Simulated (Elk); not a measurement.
The system is RbBr.

```
CELL_PARAMETERS angstrom
0.00000 3.42700 3.42700
3.42700 0.00000 3.42700
3.42700 3.42700 0.00000
ATOMIC_POSITIONS crystal
Rb 0.00000 0.00000 0.00000
Br 0.50000 0.50000 0.50000
```

Base run:

```yaml
Program: Elk 11.2.3 (patched build)
Functional: PBE
Potentials_or_basis: APW+lo
rgkmax: 8
k_mesh: 7 × 7 × 7
Occupations: fermi-dirac, width 0.05 eV
Spin: no spin polarisation
```

Its results: band gap on the k mesh 4.38 eV, direct.

The run is repeated on the same cell with these changes: functional from PBE to TB-mBJ. What comes out?

Band gap on the k mesh 6.83 eV, direct.

Caveats: this is a model potential without an energy functional, so only levels have meaning (some runs).

Time and hardware: of two timed runs behind this (inputs of 2 atoms), the shorter took 9.1 s of wall time and the longer 35 s, on 2 threads of AMD EPYC 9R45 (Zen 5). The hosts were shared with other jobs.
